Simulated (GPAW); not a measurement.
Write an ASE script for GPAW 26.7.0 that does the following.

- Task: equation of state
- Functional: SCAN
- Dispersion: D4
- Potentials or basis: GPAW PAW data sets (gpaw-data 1.2.1)
- Cutoff: 600 eV
- Basis: pw
- k mesh: 8 × 8 × 8
- Occupations: fermi-dirac, width 0.05 eV
- Spin: no spin polarisation
- Maxiter: 150
- Eos scales: [0.94, 0.96, 0.98, 1.0, 1.02, 1.04, 1.06]

The structure of Ge lies in Ge.cif:

```cif
data_Ge
_cell_length_a 5.65782000
_cell_length_b 5.65782000
_cell_length_c 5.65782000
_cell_angle_alpha 90.00000000
_cell_angle_beta 90.00000000
_cell_angle_gamma 90.00000000
_space_group_name_H-M_alt 'Fd-3m'
_space_group_name_Hall 'F 4d 2 3 -1d'
_space_group_IT_number 227
loop_
_space_group_symop_operation_xyz
'x,y,z'
'-y+1/4,x+1/4,z+1/4'
'-x,-y+1/2,z+1/2'
'y+3/4,-x+1/4,z+3/4'
'x,-y,-z'
'-y+1/4,-x+3/4,-z+3/4'
'-x,y+1/2,-z+1/2'
'y+3/4,x+3/4,-z+1/4'
'z,x,y'
'z+1/4,-y+1/4,x+1/4'
'z+1/2,-x,-y+1/2'
'z+3/4,y+3/4,-x+1/4'
'-z,x,-y'
'-z+3/4,-y+1/4,-x+3/4'
'-z+1/2,-x,y+1/2'
'-z+1/4,y+3/4,x+3/4'
'y,z,x'
'x+1/4,z+1/4,-y+1/4'
'-y+1/2,z+1/2,-x'
'-x+1/4,z+3/4,y+3/4'
'-y,-z,x'
'-x+3/4,-z+3/4,-y+1/4'
'y+1/2,-z+1/2,-x'
'x+3/4,-z+1/4,y+3/4'
'-x+1/4,-y+1/4,-z+1/4'
'y,-x,-z'
'x+1/4,y+3/4,-z+3/4'
'-y+1/2,x,-z+1/2'
'-x+1/4,y+1/4,z+1/4'
'y,x+1/2,z+1/2'
'x+1/4,-y+3/4,z+3/4'
'-y+1/2,-x+1/2,z'
'-z+1/4,-x+1/4,-y+1/4'
'-z,y,-x'
'-z+3/4,x+1/4,y+3/4'
'-z+1/2,-y+1/2,x'
'z+1/4,-x+1/4,y+1/4'
'z+1/2,y,x+1/2'
'z+3/4,x+1/4,-y+3/4'
'z,-y+1/2,-x+1/2'
'-y+1/4,-z+1/4,-x+1/4'
'-x,-z,y'
'y+3/4,-z+3/4,x+1/4'
'x,-z+1/2,-y+1/2'
'y+1/4,z+1/4,-x+1/4'
'x+1/2,z+1/2,y'
'-y+3/4,z+3/4,x+1/4'
'-x+1/2,z,-y+1/2'
'x,y+1/2,z+1/2'
'-y+1/4,x+3/4,z+3/4'
'-x,-y,z'
'y+3/4,-x+3/4,z+1/4'
'x,-y+1/2,-z+1/2'
'-y+1/4,-x+1/4,-z+1/4'
'-x,y,-z'
'y+3/4,x+1/4,-z+3/4'
'z,x+1/2,y+1/2'
'z+1/4,-y+3/4,x+3/4'
'z+1/2,-x+1/2,-y'
'z+3/4,y+1/4,-x+3/4'
'-z,x+1/2,-y+1/2'
'-z+3/4,-y+3/4,-x+1/4'
'-z+1/2,-x+1/2,y'
'-z+1/4,y+1/4,x+1/4'
'y,z+1/2,x+1/2'
'x+1/4,z+3/4,-y+3/4'
'-y+1/2,z,-x+1/2'
'-x+1/4,z+1/4,y+1/4'
'-y,-z+1/2,x+1/2'
'-x+3/4,-z+1/4,-y+3/4'
'y+1/2,-z,-x+1/2'
'x+3/4,-z+3/4,y+1/4'
'-x+1/4,-y+3/4,-z+3/4'
'y,-x+1/2,-z+1/2'
'x+1/4,y+1/4,-z+1/4'
'-y+1/2,x+1/2,-z'
'-x+1/4,y+3/4,z+3/4'
'y,x,z'
'x+1/4,-y+1/4,z+1/4'
'-y+1/2,-x,z+1/2'
'-z+1/4,-x+3/4,-y+3/4'
'-z,y+1/2,-x+1/2'
'-z+3/4,x+3/4,y+1/4'
'-z+1/2,-y,x+1/2'
'z+1/4,-x+3/4,y+3/4'
'z+1/2,y+1/2,x'
'z+3/4,x+3/4,-y+1/4'
'z,-y,-x'
'-y+1/4,-z+3/4,-x+3/4'
'-x,-z+1/2,y+1/2'
'y+3/4,-z+1/4,x+3/4'
'x,-z,-y'
'y+1/4,z+3/4,-x+3/4'
'x+1/2,z,y+1/2'
'-y+3/4,z+1/4,x+3/4'
'-x+1/2,z+1/2,-y'
'x+1/2,y,z+1/2'
'-y+3/4,x+1/4,z+3/4'
'-x+1/2,-y+1/2,z'
'y+1/4,-x+1/4,z+1/4'
'x+1/2,-y,-z+1/2'
'-y+3/4,-x+3/4,-z+1/4'
'-x+1/2,y+1/2,-z'
'y+1/4,x+3/4,-z+3/4'
'z+1/2,x,y+1/2'
'z+3/4,-y+1/4,x+3/4'
'z,-x,-y'
'z+1/4,y+3/4,-x+3/4'
'-z+1/2,x,-y+1/2'
'-z+1/4,-y+1/4,-x+1/4'
'-z,-x,y'
'-z+3/4,y+3/4,x+1/4'
'y+1/2,z,x+1/2'
'x+3/4,z+1/4,-y+3/4'
'-y,z+1/2,-x+1/2'
'-x+3/4,z+3/4,y+1/4'
'-y+1/2,-z,x+1/2'
'-x+1/4,-z+3/4,-y+3/4'
'y,-z+1/2,-x+1/2'
'x+1/4,-z+1/4,y+1/4'
'-x+3/4,-y+1/4,-z+3/4'
'y+1/2,-x,-z+1/2'
'x+3/4,y+3/4,-z+1/4'
'-y,x,-z'
'-x+3/4,y+1/4,z+3/4'
'y+1/2,x+1/2,z'
'x+3/4,-y+3/4,z+1/4'
'-y,-x+1/2,z+1/2'
'-z+3/4,-x+1/4,-y+3/4'
'-z+1/2,y,-x+1/2'
'-z+1/4,x+1/4,y+1/4'
'-z,-y+1/2,x+1/2'
'z+3/4,-x+1/4,y+3/4'
'z,y,x'
'z+1/4,x+1/4,-y+1/4'
'z+1/2,-y+1/2,-x'
'-y+3/4,-z+1/4,-x+3/4'
'-x+1/2,-z,y+1/2'
'y+1/4,-z+3/4,x+3/4'
'x+1/2,-z+1/2,-y'
'y+3/4,z+1/4,-x+3/4'
'x,z+1/2,y+1/2'
'-y+1/4,z+3/4,x+3/4'
'-x,z,-y'
'x+1/2,y+1/2,z'
'-y+3/4,x+3/4,z+1/4'
'-x+1/2,-y,z+1/2'
'y+1/4,-x+3/4,z+3/4'
'x+1/2,-y+1/2,-z'
'-y+3/4,-x+1/4,-z+3/4'
'-x+1/2,y,-z+1/2'
'y+1/4,x+1/4,-z+1/4'
'z+1/2,x+1/2,y'
'z+3/4,-y+3/4,x+1/4'
'z,-x+1/2,-y+1/2'
'z+1/4,y+1/4,-x+1/4'
'-z+1/2,x+1/2,-y'
'-z+1/4,-y+3/4,-x+3/4'
'-z,-x+1/2,y+1/2'
'-z+3/4,y+1/4,x+3/4'
'y+1/2,z+1/2,x'
'x+3/4,z+3/4,-y+1/4'
'-y,z,-x'
'-x+3/4,z+1/4,y+3/4'
'-y+1/2,-z+1/2,x'
'-x+1/4,-z+1/4,-y+1/4'
'y,-z,-x'
'x+1/4,-z+3/4,y+3/4'
'-x+3/4,-y+3/4,-z+1/4'
'y+1/2,-x+1/2,-z'
'x+3/4,y+1/4,-z+3/4'
'-y,x+1/2,-z+1/2'
'-x+3/4,y+3/4,z+1/4'
'y+1/2,x,z+1/2'
'x+3/4,-y+1/4,z+3/4'
'-y,-x,z'
'-z+3/4,-x+3/4,-y+1/4'
'-z+1/2,y+1/2,-x'
'-z+1/4,x+3/4,y+3/4'
'-z,-y,x'
'z+3/4,-x+3/4,y+1/4'
'z,y+1/2,x+1/2'
'z+1/4,x+3/4,-y+3/4'
'z+1/2,-y,-x+1/2'
'-y+3/4,-z+3/4,-x+1/4'
'-x+1/2,-z+1/2,y'
'y+1/4,-z+1/4,x+1/4'
'x+1/2,-z,-y+1/2'
'y+3/4,z+3/4,-x+1/4'
'x,z,y'
'-y+1/4,z+1/4,x+1/4'
'-x,z+1/2,-y+1/2'
loop_
_atom_site_label
_atom_site_type_symbol
_atom_site_symmetry_multiplicity
_atom_site_Wyckoff_symbol
_atom_site_fract_x
_atom_site_fract_y
_atom_site_fract_z
_atom_site_occupancy
Ge1 Ge 8 a 0.2500000000 0.2500000000 0.2500000000 1
```

These files were run (other wordings do the same):

run.py

```python
import spglib
from ase import Atoms
from ase.calculators.mixing import SumCalculator
from ase.eos import EquationOfState
from ase.io import Trajectory, read
from ase.units import GPa
from dftd4.ase import DFTD4
from gpaw import GPAW, PW

atoms = read('Ge.cif')
cell, positions, numbers = spglib.find_primitive(
    (atoms.cell[:], atoms.get_scaled_positions(), atoms.numbers), symprec=1e-4)
atoms = Atoms(numbers, cell=cell, scaled_positions=positions, pbc=True)

traj = Trajectory('eos.traj', 'w')
volumes, energies = [], []
for x in [0.94, 0.96, 0.98, 1.0, 1.02, 1.04, 1.06]:
    a = atoms.copy()
    a.set_cell(atoms.cell * x**(1 / 3), scale_atoms=True)
    calc = GPAW(mode=PW(600),
                xc='MGGA_X_SCAN+MGGA_C_SCAN',
                kpts={'size': (8, 8, 8), 'gamma': True},
                occupations={'name': 'fermi-dirac', 'width': 0.05},
                nbands=11,
                convergence={'density': 1e-05, 'energy': 1e-05},
                maxiter=150,
                txt=f'eos-{x:.2f}.txt')
    a.calc = SumCalculator([calc, DFTD4(method='scan')])
    energies.append(a.get_potential_energy())
    volumes.append(a.get_volume())
    p = -a.get_stress()[:3].mean() / GPa
    calc.write(f'eos-{x:.2f}.gpw')
    traj.write(a)
    print(f'{x:.2f} {volumes[-1]:10.4f} A^3 {energies[-1]:14.6f} eV {p:9.3f} GPa', flush=True)

v0, e0, B = EquationOfState(volumes, energies, eos='birchmurnaghan').fit()
print(f'V0 = {v0:.4f} A^3, E0 = {e0:.6f} eV, B0 = {B / GPa:.2f} GPa')
```

Potentials or basis: GPAW PAW data sets (gpaw-data 1.2.1), pw.

The run is started by

```sh
$ OMP_NUM_THREADS=1 python run.py
```

It gave:

```
Equilibrium volume : 22.59 Å³/atom (rough: see the caveat)
Bulk modulus       : 75 GPa (rough)
```

Caveat: the PAW data sets were made with another functional, which shifts forces and pressure a little.

It took 3.2 min on 1 thread of Arm Neoverse V2, with other jobs on the host, peak memory 0.42 GiB.
